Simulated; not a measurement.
The system is BaP2Rh2.

```
Ba Rh P
1.0
    -1.97503    1.97503    6.39543
     1.97503   -1.97503    6.39543
     1.97503    1.97503   -6.39543
Ba Rh P
1 2 2
Direct
  0.00000 0.00000 0.00000
  0.25000 0.75000 0.50000
  0.75000 0.25000 0.50000
  0.34907 0.34907 0.00000
  0.65093 0.65093 0.00000
```

The cell is a database's computed one.

Program: an electronic-structure code. Alike in all runs: potentials or basis built-in PAW; cell as given.

Order these runs on this cell by their pressure, lowest first.
A. level r2SCAN; spin off; k mesh 9 × 9 × 9; cutoff (eV) 500; smearing fermi-dirac 0.05 eV; points for each segment of the path 14
B. level PBEsol; spin SOC, no magnetisation; k mesh 7 × 7 × 7; cutoff (eV) 420; smearing fermi-dirac 0.05 eV; points for each segment of the path 14
C. level revPBE; spin off; k mesh 9 × 9 × 9; cutoff (eV) 420; smearing fermi-dirac 0.05 eV; points for each segment of the path 14
D. level PBE; spin off; k mesh 9 × 9 × 9; cutoff (eV) 420; smearing gaussian 0.012 eV
E. level BLYP; spin off; k mesh 9 × 9 × 9; cutoff (eV) 420; smearing fermi-dirac 0.05 eV; points for each segment of the path 14

B (-3.3 GPa), A (-0.5 GPa), D (1.3 GPa), C (3.2 GPa), E (7.9 GPa).

Caveats: the PAW data sets come from PBE, with cores solved anew for the run's functional, which leaves a small shift of forces and pressure (some runs).

Wall time of the runs with 5 atoms in the input: PBE single point, 2.2 s; BLYP band structure, 5 s; revPBE band structure, 6.5 s; r2SCAN band structure, 9.7 s; PBEsol band structure with spin-orbit coupling, 51 s. They ran on 2 threads of AMD EPYC 9R45 (Zen 5). This isn't a like-for-like benchmark. The hosts were shared, so the times are rough. The program was a development build.
